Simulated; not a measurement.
# How much do the gradients of LaGe2Pt2 depend on the method?

Cell: a computed structure from the Materials Project (it need not be an observed phase), its atoms then relaxed with PBE in this cell.

```cif
data_LaGe2Pt2
_symmetry_space_group_name_H-M 'P2_1/c'
_symmetry_Int_Tables_number 14
_cell_length_a 9.8500
_cell_length_b 4.4584
_cell_length_c 8.8856
_cell_angle_alpha 90.000
_cell_angle_beta 90.931
_cell_angle_gamma 90.000
loop_
_atom_site_label
_atom_site_type_symbol
_atom_site_symmetry_multiplicity
_atom_site_Wyckoff_symbol
_atom_site_fract_x
_atom_site_fract_y
_atom_site_fract_z
La La 4 e 0.7563 0.7448 0.8713
Ge5 Ge 4 e 0.0002 0.7578 0.1253
Ge6 Ge 4 e 0.6214 0.1943 0.6091
Pt13 Pt 4 e 0.4996 0.6817 0.6405
Pt14 Pt 4 e 0.8752 0.2564 0.1227
```

One atom of each set is listed.

First run. Level of theory: DFT, PBE, plane waves and PAW, scalar-relativistic, 420 eV cutoff, Γ-centred 4×8×4 k-points, Fermi–Dirac smearing 0.05 eV.

```
site  V_zz (10²¹ V/m²)     η
  La             -3.27  0.73
 Ge5             -7.33  0.18
 Ge6              3.07  0.80
Pt13              9.50  0.19
Pt14              2.06  0.57
```

Second run. The same atoms and settings, except that the functional is r2SCAN and the cutoff is 500 eV.

(1) Given the first result, estimate the second.

Results:

(1) 

```tsv
site	V_zz	η	change of V_zz
La	-3.44	0.53	-0.17
Ge5	-8.18	0.17	-0.85
Ge6	3.16	0.78	+0.09
Pt13	11.51	0.11	+2.01
Pt14	2.68	0.84	+0.62
```

The largest change of V_zz is on Pt13, from 9.50 to 11.51. In per cent, |V_zz| changes by +5 on La, +3 to +12 on Ge, +21 to +30 on Pt (all sites that start above 2). Where |V_zz| stays above 0.1, η moves most on Pt14, from 0.57 to 0.84.

With no gap above 0.1 eV, as in a metal, the gradients can converge slowly in k. Spin–orbit coupling is left out, which by the program's warning shifts gradients at and beside heavy atoms such as Pt by some per cent, and by up to a factor of two.
For the second run: With these PAW files V_zz is typically within 2 to 3 % of all-electron values, but misses above 10 % occur on Pt.

Timing: of two timed runs behind this (inputs of 20 atoms), the shorter took 93 s of wall time and the longer 98 s, on 4 threads of Intel Xeon 6975P-C (Granite Rapids). Launch command: `dft run input.yaml --threads 4 --pin off --max-ram 8192MiB --backend cpu --events-out ev --progress --plain --runs-dir out`. The hosts were shared, so the times are rough. The program was a development build.
